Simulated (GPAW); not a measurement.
The system is MgO2.

```
CELL_PARAMETERS angstrom
4.82861 0.00000 0.00000
0.00000 4.82861 0.00000
0.00000 0.00000 4.82861
ATOMIC_POSITIONS crystal
Mg 0.00000 0.00000 0.00000
Mg 0.50000 0.00000 0.50000
Mg 0.50000 0.50000 0.00000
Mg 0.00000 0.50000 0.50000
O 0.58942 0.91058 0.08942
O 0.91058 0.08942 0.58942
O 0.08942 0.58942 0.91058
O 0.41058 0.41058 0.41058
O 0.58942 0.58942 0.58942
O 0.91058 0.41058 0.08942
O 0.08942 0.91058 0.41058
O 0.41058 0.08942 0.91058
```

The cell is a database's computed one.

Base run:

- Program: GPAW 26.7.0
- Functional: revPBE
- Potentials or basis: the program's PAW data sets (release 1.2.1) made for this functional
- Cutoff: 800 eV
- Basis: pw
- k mesh: 6 × 6 × 6
- Occupations: fermi-dirac, width 0.05 eV
- Spin: no spin polarisation

Its results: band gap on the k mesh 4.07 eV, indirect (least direct gap 4.20 eV); pressure 9.5 GPa; largest force 0.044 eV/Å.

Task: The run is repeated on the same cell with these changes: functional from revPBE to BLYP; potentials or basis from the program's PAW data sets (release 1.2.1) made for this functional to PAW data sets generated in the run's folder for this functional. What comes out?

Result: Band gap on the k mesh 4.10 eV, indirect (least direct gap 4.23 eV); pressure 8.6 GPa; largest force 0.398 eV/Å.

Wall time of the runs with 12 atoms in the input: BLYP band structure, 10 min; revPBE band structure, 12 min. They ran on one thread of Arm Neoverse V1. Each time covers all that its run computed. The hosts were shared with other jobs.
